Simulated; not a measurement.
A plane-wave DFT run (scalar-relativistic PAW potentials unless the input names others): input and command.

```yaml
crystal:
  lattice:
    - [4.0007760802, 4.187e-07, -0.0024089313]
    - [-2.0003876775, 3.4647739297, 0.0024089313]
    - [-2.0013970668, 1.1555071353, 1.6635337681]
  atoms:
    - { symbol: Xx, position: [0.5, 0.5, 0.5] }
    - { symbol: Ni, position: [0.0, 0.0, 0.0] }
basis:
  ecutwfc: 420
kpoints:
  mp_grid: { grid: [9, 9, 20] }
hamiltonian:
  xc: pbesol
scf:
  occupations: { method: gaussian, width: 0.1 }
  max_iter: 80
output:
  forces: true
  eigenvalues: true
  stress: true
```

```bash
dft run input.yaml --threads 4 --pin off --max-ram 8192MiB --backend cpu --events-out ev --progress --plain --runs-dir out
```

Task: What is wrong with this input?

Result: The program refuses it, because of an unknown element (crystal.atoms[0].symbol: "Al" → "Xx"). With the sound run's settings it is accepted.

Abridged log:
```
Error: YAML parse error: error: line 7 column 17: `Xx` is not an element symbol (H … Og, case-exact)
 --> <input>:7:17
  |
5 |     - [-2.0013970668, 1.1555071353, 1.6635337681]
6 |   atoms:
7 |     - { symbol: Xx, position: [0.5, 0.5, 0.5] }
  |                 ^ `Xx` is not an element symbol (H … Og, case-exact)
8 |     - { symbol: Ni, position: [0.0, 0.0, 0.0] }
9 | basis:
  |
```